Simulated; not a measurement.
# TaSe2 (R3m): further runs

The runs below take TaSe2 through single point, with r2SCAN50, HF.

All numbers are computed with an electronic-structure code; they aren't measurements. Logs are shortened: lines on timing, memory, paths and dates and some standing lists are left out, and cuts for length are marked.

### Step 1. The crystal as given

The structure is trigonal, space group R3m (No. 160). Conventional cell: a = 3.472 Å, b = 3.472 Å, c = 20.218 Å, α = 90.00°, β = 90.00°, γ = 120.00°. Ta (site symmetry 3m) has 6 Se at 2.60 to 2.61 Å as nearest neighbours. Se (site symmetry 3m) is surrounded by 3 Ta at 2.61 Å. Se (site symmetry 3m) has 3 Ta at 2.60 Å as nearest neighbours.

Measurements of this composition are mostly on another form, of space group No. 194.

### Step 2. Single point, r2SCAN50

Input file input.yaml:

```yaml
crystal:
  lattice:
    - [1.7359040624, 1.0022246777, 6.73926787]
    - [-1.7359040624, 1.0022246777, 6.73926787]
    - [0.0, -2.0044493554, 6.73926787]
  atoms:
    - { symbol: Ta, position: [0.99993793, 0.99993793, 0.99993793] }
    - { symbol: Se, position: [0.58417106, 0.58417106, 0.58417106] }
    - { symbol: Se, position: [0.74889101, 0.74889101, 0.74889101] }
hamiltonian:
  xc: r2scan50
  pseudopotentials: { kind: paw }
kpoints:
  mp_grid: { grid: [5, 5, 5] }
scf:
  occupations: { method: fermi_dirac, width: 0.05 }
output:
  forces: true
  stress: true
  eigenvalues: true
  write_density: true
  write_potential: true
  elf: true
  volumetric_format: npy
```

Potentials or basis: built-in PAW.

Launch:

```
$ dft run input.yaml --threads 2 --pin off --max-ram 5632MiB --backend cpu --events-out ev --progress --plain --runs-dir out
```

Output:

```text
Warning: output.stress: scf.convergence.dr2_threshold = 1e-7 eV (the SCF's general default) is looser than the 3e-10 eV advised for a printed stress (1e-10 eV for each atom of the cell: 3). What an SCF threshold leaves in a stress goes as its square root, and in the free energy as the threshold itself, and one threshold admits the most on a small cell: of the crystals measured, under no hybrid functional and no lock of the moments, on runs that ended without the residual-converged pass, on stresses that held no estimate of that error, the worst erred by over 100 MPa in a component at 1e-7 eV an atom and by under 5 at 1e-10. Set scf.convergence.dr2_threshold to 3e-10 eV or tighter. The threshold is an SCF's pass mark: one that does not reach it within its budget of iterations ends unconverged, or closes short of it on a stop that the run arms, and scf.convergence.dr2_threshold's page says what that costs each kind of run
Warning: output.stress: scf.exx.energy_threshold = 1e-6 eV is looser than the 3e-8 eV advised for a stress under a hybrid functional (1e-8 eV for each atom of the cell: 3). Every SCF of the exchange loop can meet its threshold on dr2 while the loop round them stops early: no threshold on dr2 bounds what that leaves in the stress. Set scf.exx.energy_threshold to 3e-8 eV or tighter. The threshold is the loop's pass mark: a loop that does not reach it within its budget of cycles ends unconverged, and scf.exx.energy_threshold's page has the law
Warning: RAYON_NUM_THREADS=2 ignored (pool sized by the plan → 2); use --threads N
basis.fft_grid_basis auto: the FFT boxes are laid along the combinations [[1, -1, 0], [0, 1, 0], [0, -1, 1]] of the cell's own vectors, 3.472, 7.031 and 3.472 Å long. The dense box has 27×54×27 points. Along the cell's own vectors, as sized, it would have 54×54×54, 4.00 times as many. Of the 6 symmetry operations that the crystal satisfies within crystal.symmetry.tolerance (time reversal apart; of a slab, those that keep its plane) the dense box along the cell's own vectors carries 6, and the one as laid loses 4 of those. basis.fft_grid_basis: typed keeps the cell's own vectors: state it where this run's energies or levels are differenced outside the engine with another run's, or held beside a run that keeps those vectors. Those combinations have planes normal to reciprocal vector 3, as the cell's own vectors have. Each planar average written beside output.write_density, output.write_potential has a row for each plane of the box: 27. The volumetric files lie along those combinations, not along the cell's own vectors: a cube or XSF file states them, and fields.json those of NumPy files.
Engine: dft, x86_64-unknown-linux-gnu
Pseudopotentials: kind: paw
Pseudopotential: Ta, paw, valence charge 13, recommended cutoff 500 eV (meta_gga), Ta.paw
Pseudopotential: Se, paw, valence charge 16, recommended cutoff 500 eV (meta_gga), Se.paw
Functional definition: r2SCAN50
  parameter a = 0.5
  parameter k0 = 0.174
  parameter k1 = 0.065
  parameter a1 = 4.9479
  exchange = (1 - a)*r2scan_x(k0 = k0, k1 = k1, a1 = a1) + a*exact_x
  correlation = r2scan_c
Crystal: 3 atoms, lattice volume = 70.348 Å³
Basis set: ecut = 500 eV, 1777 PW (Γ), FFT grids on a1−a2, a2, −a2+a3, exchange–correlation on 108×216×108 points (64 copies of the dense FFT grid, shifted against one another)
Bands: 27, of which v1, the nominal top of the filled ones, is band 23 counted from 1 (22 counted from 0)
Symmetry: 6 space group operations
Space group: R3m (ITA 160), of the structure as read, at distance tolerance 4.1e-5 Å
k-points: 19 of 125 (time reversal used)
Non-local potential: Ta, projectors of the file, l = 0: 3, l = 1: 2, l = 2: 2, l = 3: 1
Non-local potential: Se, projectors of the file, l = 0: 2, l = 1: 2, l = 2: 3, l = 3: 1
PAW form: soft (Blöchl's): semilocal exchange-correlation on the pseudo side does not see the compensation charge
PAW frozen core: Ta, regenerated for the run's functional, and the local potential with it (the file was generated under x = pbe(κ = 0.804, μ = 0.2195149727645171), c = pbe(β = 0.06672455060314922))
PAW frozen core: Se, regenerated for the run's functional, and the local potential with it (the file was generated under x = pbe(κ = 0.804, μ = 0.2195149727645171), c = pbe(β = 0.06672455060314922))
PAW one-centre angular grid: Ta, 590 points (default); XC on 160 Gauss nodes
PAW one-centre angular grid: Se, 590 points (default); XC on 160 Gauss nodes
Initial density: superposition of atomic densities (neutral atoms: chi_scale 0, normalization atom), corrected by the library's trained network
Initial wavefunctions: pseudopotential atomic-orbital guess
Functional: x = r2scan, c = r2scan; τ floored in thin density (d = 2e-4 eV/Å³), warm-up for x = 0.5 r2scan + 0.5 exact, c = r2scan; τ floored in thin density (d = 2e-4 eV/Å³)
SCF iter   1: F=—  HF=-20903.401270 eV  |F-HF|=—  |Δ(HF+E_count)|=         —  Δρ=1.25e-2  dr2=3.27e-1  dr2_τ=3.10e-2  ethr=1.77e-3  ⟨swp⟩=5.2  Hψ=1964  notcnv=0
preconditioner: auto → none  [insulator: Δε(μ)=0.207 eV  Ē_g=8.925 eV  σ=0.050 eV  W_gap=0.72  n_scr=22 (ndim 8)  ℏωp=18.3 eV  f_vac=0.105  D(μ)=1.19/eV (n_scr^D=2)]
SCF iter   2: F=—  HF=-20903.540640 eV  |F-HF|=—  |Δ(HF+E_count)|=   1.39e-1  Δρ=1.77e-2  dr2=9.29e-1  dr2_τ=4.83e-2  ethr=7.28e-4  ⟨swp⟩=4.2  Hψ=1436  notcnv=0  recentre
iter 3 solved again at ethr=2.86e-5 eV; its pass at ethr=7.28e-4 eV (dr2=1.29e-2 eV) is discarded
SCF iter   3: F=—  HF=-20903.392113 eV  |F-HF|=—  |Δ(HF+E_count)|=   1.49e-1  Δρ=3.80e-3  dr2=1.30e-2  dr2_τ=3.35e-4  ethr=2.86e-5  ⟨swp⟩=2.7  Hψ=2296  notcnv=0
SCF iter   4: F=—  HF=-20903.393264 eV  |F-HF|=—  |Δ(HF+E_count)|=   1.15e-3  Δρ=1.19e-3  dr2=1.11e-3  dr2_τ=7.40e-5  ethr=2.86e-5  ⟨swp⟩=3.8  Hψ=1228  notcnv=0
SCF iter   5: F=—  HF=-20903.393468 eV  |F-HF|=—  |Δ(HF+E_count)|=   2.04e-4  Δρ=3.25e-4  dr2=4.88e-5  dr2_τ=7.25e-6  ethr=2.47e-6  ⟨swp⟩=3.0  Hψ=1069  notcnv=0
SCF iter   6: F=—  HF=-20903.393516 eV  |F-HF|=—  |Δ(HF+E_count)|=   4.72e-5  Δρ=1.37e-4  dr2=4.01e-5  dr2_τ=9.66e-7  ethr=1.09e-7  ⟨swp⟩=4.0  Hψ=1222  notcnv=0
SCF iter   7: F=—  HF=-20903.393510 eV  |F-HF|=—  |Δ(HF+E_count)|=   5.16e-6  Δρ=6.49e-5  dr2=4.10e-6  dr2_τ=7.02e-8  ethr=8.91e-8  ⟨swp⟩=3.0  Hψ=1004  notcnv=0
SCF iter   8: F=—  HF=-20903.393511 eV  |F-HF|=—  |Δ(HF+E_count)|=   6.95e-7  Δρ=1.91e-5  dr2=5.68e-7  dr2_τ=3.24e-8  ethr=9.12e-9  ⟨swp⟩=3.9  Hψ=1229  notcnv=0
[... 39 lines left out ...]
SCF iter   6: F=—  HF=-20892.064196 eV  |F-HF|=—  |Δ(HF+E_count)|=   6.93e-8  Δρ=4.68e-6  dr2=2.86e-6  dr2_τ=8.19e-10  ethr=2.95e-10  ⟨swp⟩=3.0  Hψ=1388  notcnv=0
SCF iter   7: F=—  HF=-20892.064210 eV  |F-HF|=—  |Δ(HF+E_count)|=   1.36e-5  Δρ=3.75e-5  dr2=1.63e-6  dr2_τ=3.81e-8  ethr=4.25e-11  ⟨swp⟩=5.1  Hψ=2146  notcnv=0  defer=1
SCF iter   8: F=—  HF=-20892.064209 eV  |F-HF|=—  |Δ(HF+E_count)|=   5.89e-7  Δρ=5.45e-6  dr2=1.03e-7  dr2_τ=8.79e-10  ethr=4.25e-11  ⟨swp⟩=5.0  Hψ=1698  notcnv=0
SCF iter   9: F=—  HF=-20892.064209 eV  |F-HF|=—  |Δ(HF+E_count)|=   3.59e-9  Δρ=2.11e-6  dr2=8.88e-8  dr2_τ=1.67e-10  ethr=3.46e-11  ⟨swp⟩=3.0  Hψ=1106  notcnv=0
SCF iter  10: F=—  HF=-20892.064209 eV  |F-HF|=—  |Δ(HF+E_count)|=   1.05e-9  Δρ=4.46e-7  dr2=8.47e-8  dr2_τ=1.07e-11  ethr=1.12e-11  ⟨swp⟩=3.0  Hψ=1043  notcnv=0
Mixer restart at iter 10: flushing history
SCF iter  11: F=—  HF=-20892.064209 eV  |F-HF|=—  |Δ(HF+E_count)|=   1.54e-7  Δρ=6.70e-6  dr2=3.39e-8  dr2_τ=1.15e-9  ethr=1.63e-12 (applied; sched 1.00e-12)  ⟨swp⟩=5.1  Hψ=1978  notcnv=0
SCF iter  12: F=—  HF=-20892.064209 eV  |F-HF|=—  |Δ(HF+E_count)|=   2.52e-9  Δρ=3.00e-6  dr2=1.43e-8  dr2_τ=7.56e-10  ethr=1.32e-12 (applied; sched 1.00e-12)  ⟨swp⟩=4.8  Hψ=1636  notcnv=0
SCF iter  13: F=—  HF=-20892.064209 eV  |F-HF|=—  |Δ(HF+E_count)|=   2.09e-9  Δρ=1.88e-6  dr2=8.82e-9  dr2_τ=2.24e-10  ethr=1.37e-12 (applied; sched 1.00e-12)  ⟨swp⟩=4.8  Hψ=1683  notcnv=0
SCF iter  14: F=—  HF=-20892.064209 eV  |F-HF|=—  |Δ(HF+E_count)|=  8.04e-10  Δρ=5.26e-7  dr2=7.37e-10  dr2_τ=7.77e-12  ethr=1.10e-12 (applied; sched 1.00e-12)  ⟨swp⟩=4.2  Hψ=1340  notcnv=0
SCF iter  15: F=—  HF=-20892.064209 eV  |F-HF|=—  |Δ(HF+E_count)|=  7.13e-10  Δρ=2.83e-7  dr2=2.41e-10  dr2_τ=8.53e-12  ethr=1.00e-12  ⟨swp⟩=3.7  Hψ=1165  notcnv=0
SCF iter  16: F=—  HF=-20892.064209 eV  |F-HF|=—  |Δ(HF+E_count)|=  3.86e-10  Δρ=1.00e-7  dr2=3.75e-11  dr2_τ=3.94e-13  ethr=1.00e-12  ⟨swp⟩=3.0  Hψ=1015  notcnv=0
SCF iter  17: F=-20892.064209 eV  HF=-20892.064209 eV  |F-HF|=3.64e-12  |Δ(HF+E_count)|=  8.73e-11  Δρ=2.77e-8  dr2=2.30e-12  dr2_τ=2.90e-14  ethr=1.00e-12  ⟨swp⟩=2.7  Hψ=965  notcnv=0
SCF 4 converged in 17 iterations: F = -20892.064209 eV  dr2 = 2.30e-12
  Residual-converged pass: ⟨swp⟩=4.7  Hψ=1804  notcnv=0  max |occ|·‖R‖ = 1.0e-8 eV (tolerance 1.0e-8 eV)  dr2=2.25e-12  dr2_τ=2.59e-14  dr2_onsite=6.24e-14  max |Δocc| = 6.9e-13
hybrid outer 3: dexx = +6.376e-5 eV, tail = 1.05e-4 eV, Δε = 4.48e-2 eV (about 1.94e-3 eV left of the loop's levels), ΔF = 1.42e-2 eV/Å (tail 1.56e-2)
Frozen-core exchange: fock
SCF iter   1: F=—  HF=-20892.064206 eV  |F-HF|=—  |Δ(HF+E_count)|=         —  Δρ=3.35e-6  dr2=1.05e-8  dr2_τ=2.32e-10  ethr=3.61e-9  ⟨swp⟩=4.6  Hψ=1141  notcnv=0
preconditioner: auto → none  [insulator: Δε(μ)=1.176 eV  Ē_g=12.495 eV  σ=0.050 eV  W_gap=0.80  n_scr=22 (ndim 8)  ℏωp=18.3 eV  f_vac=0.103  D(μ)=0.64/eV (n_scr^D=2)]
SCF iter   2: F=—  HF=-20892.064206 eV  |F-HF|=—  |Δ(HF+E_count)|=   2.20e-8  Δρ=3.16e-6  dr2=5.79e-9  dr2_τ=1.71e-10  ethr=1.41e-11  ⟨swp⟩=4.4  Hψ=1785  notcnv=0
SCF iter   3: F=—  HF=-20892.064206 eV  |F-HF|=—  |Δ(HF+E_count)|=   2.72e-9  Δρ=7.54e-7  dr2=1.09e-9  dr2_τ=1.24e-10  ethr=1.09e-11  ⟨swp⟩=4.0  Hψ=1217  notcnv=0  defer=1
SCF iter   4: F=—  HF=-20892.064206 eV  |F-HF|=—  |Δ(HF+E_count)|=  1.67e-10  Δρ=3.88e-7  dr2=5.44e-10  dr2_τ=9.54e-12  ethr=1.96e-12  ⟨swp⟩=3.9  Hψ=1137  notcnv=0  defer=1
SCF iter   5: F=-20892.064206 eV  HF=-20892.064206 eV  |F-HF|=1.46e-11  |Δ(HF+E_count)|=  1.24e-10  Δρ=1.18e-7  dr2=2.58e-11  dr2_τ=3.87e-13  ethr=1.02e-12  ⟨swp⟩=3.2  Hψ=1030  notcnv=0  defer=1
SCF 5 converged in 5 iterations: F = -20892.064206 eV  dr2 = 2.58e-11
  Residual-converged pass: ⟨swp⟩=3.0  Hψ=1310  notcnv=0  max |occ|·‖R‖ = 2.2e-7 eV (tolerance 2.7e-7 eV)  dr2=2.51e-11  dr2_τ=4.11e-13  dr2_onsite=5.61e-13  max |Δocc| = 4.6e-14
hybrid outer 4: dexx = +3.474e-8 eV, tail = 6.73e-10 eV, Δε = 3.47e-4 eV (about 2.67e-5 eV left of the loop's levels), ΔF = 1.51e-3 eV/Å (tail 3.31e-4)
hybrid SCF converged: 4 outer / 34 inner (+11 warm-up), last move |dexx| = 3.47e-8 eV, tail = 6.73e-10 eV
Stability not checked: this state was not tested for a lower state beside it, because the functional holds exact exchange (a hybrid, or Hartree-Fock), whose exchange loop this test does not read (fock_operator; see scf.lower_state_search)
Free energy (F): -20892.064206 eV
Frozen-core exchange: fock
Harris-Foulkes:  -20892.064206 eV  (|F-HF|=1.46e-11)
Internal energy: -20892.058954 eV  (E = F + TS)
E sigma→0 (E₀):  -20892.061580 eV
Entropy (-TS):   -0.005252 eV (-1.751 meV/atom)
Fermi energy:    10.471846 eV
--- Per-component energies (eV) ---
  E_band       = -1220.353589
  E_kinetic    = 595.784925
  E_local      = -6028.570414  (includes V_loc(G=0)·N_el)
  E_nonlocal   = -1174.863022
  E_hartree    = 2880.102609
  E_xc         = -220.505954
  E_vxc        = -227.998024  (∫ρ·V_xc dr)
  E_exx        = -382.479665  (= α·E_x^exact, valence–valence)
  E_paw        = -12053.255672  (= ΣΔE_a)
  E_vpaw       = 613.283662  (= ΣTr[D̂ρ^β])
  E_aug_tail   = -0.000326  (compensation charges beyond the density's cutoff)
  E_vtau       = 6.763696  (kinetic-family band-sum trace: ∫τ·v_τ [+ j·A + Jᵃ·Aᵃ] dr)
  E_ewald      = -4495.964298
  E_core_change = -12.307138  (= ΣΔE_core)
  E_smearing   = -0.005252  (= −TS)
  E_closure    = 0.000000  (closes the sum)
  Σ components = -20892.064206   (vs F -20892.064206, Δ=0.00e0)
--- Forces (eV/Å), atoms counted from 1 ---
  atom   1  Ta     0.00000000     0.00000000    -0.01114088
  atom   2  Se     0.00000000    -0.00000000     0.75486794
  atom   3  Se    -0.00000000     0.00000000    -0.74372442
  max |Σ_I F_I| component: 2.64e-6 eV/Å
--- Stress (GPa, compression-positive) ---
       -4.008014       0.000000       0.000000
        0.000000      -4.008014       0.000000
        0.000000      -0.000000      -5.660509
  P = ⅓ Tr σ = -4.5588 GPa (-45.588 kbar)
--- Band table (eV; the first three rows and the last of 19) ---
  k-point 0: bands = ["-67.8010", "-46.8385", "-46.8385", "-46.8337", "-46.8337", "-46.8153", "-46.8153", "-46.8110", "-46.8110", "-46.8026", "-46.7979", "-31.2071", "-31.0440", "-31.0440", "-8.7185", "-6.9409", "1.2187", "6.0339", "6.0339", "7.2972", "7.2972", "7.8092", "11.6036", "14.5621", "14.5621", "15.0219", "15.0219"]
  k-point 1: bands = ["-67.7966", "-46.8384", "-46.8376", "-46.8336", "-46.8329", "-46.8155", "-46.8155", "-46.8112", "-46.8111", "-46.8022", "-46.7975", "-31.1903", "-31.1498", "-31.0704", "-8.1306", "-6.7341", "1.9835", "4.2604", "5.4964", "6.3844", "6.4927", "7.6163", "10.8519", "13.9447", "14.5964", "14.8614", "15.5568"]
  k-point 2: bands = ["-67.7894", "-46.8383", "-46.8362", "-46.8335", "-46.8314", "-46.8158", "-46.8156", "-46.8116", "-46.8113", "-46.8014", "-46.7968", "-31.3189", "-31.1617", "-31.1076", "-6.9655", "-6.3397", "1.8024", "3.2980", "3.6945", "5.3402", "6.8350", "7.1891", "8.5899", "14.7455", "14.8481", "15.8487", "16.4118"]
  k-point 18: bands = ["-67.7966", "-46.8384", "-46.8376", "-46.8336", "-46.8329", "-46.8155", "-46.8155", "-46.8112", "-46.8111", "-46.8021", "-46.7975", "-31.1904", "-31.1501", "-31.0704", "-7.9701", "-6.9804", "2.9055", "4.2410", "4.7852", "6.4094", "6.4731", "6.7455", "10.9594", "14.4048", "14.4698", "14.9805", "15.6976"]
```

Run time: 3.3 min. Hardware: 2 threads of Intel Xeon Platinum 8259CL at 2.50GHz (Skylake/Cascade Lake), shared host; peak memory 2.5 GiB.

Results:

```
Free energy            : -20892.0642 eV
Pressure               : -4.6 GPa
Largest force          : 0.755 eV/Å
Band gap on the k mesh : none (metal or under the smearing width)
```

Forces on the atoms (eV/Å):
```
Ta   0.000  0.000 -0.011
Se   0.000  0.000  0.755
Se   0.000  0.000 -0.744
```

Levels at points of the mesh, in eV from the Fermi level:
```
           k point  band 20  band 21  band 22  band 23  band 24  band 25
(0.00, 0.00, 0.00)    -3.17    -3.17    -2.66     1.13     4.09     4.09
```

Caveat: the k mesh is coarse (spacing up to 0.42 Å⁻¹), so the values aren't converged, least of all with exact exchange; the PAW data sets come from PBE, with cores solved anew for the run's functional, which leaves a small shift of forces and pressure; the thresholds are loose for stress.

(Part 1 of 2 ends here.)
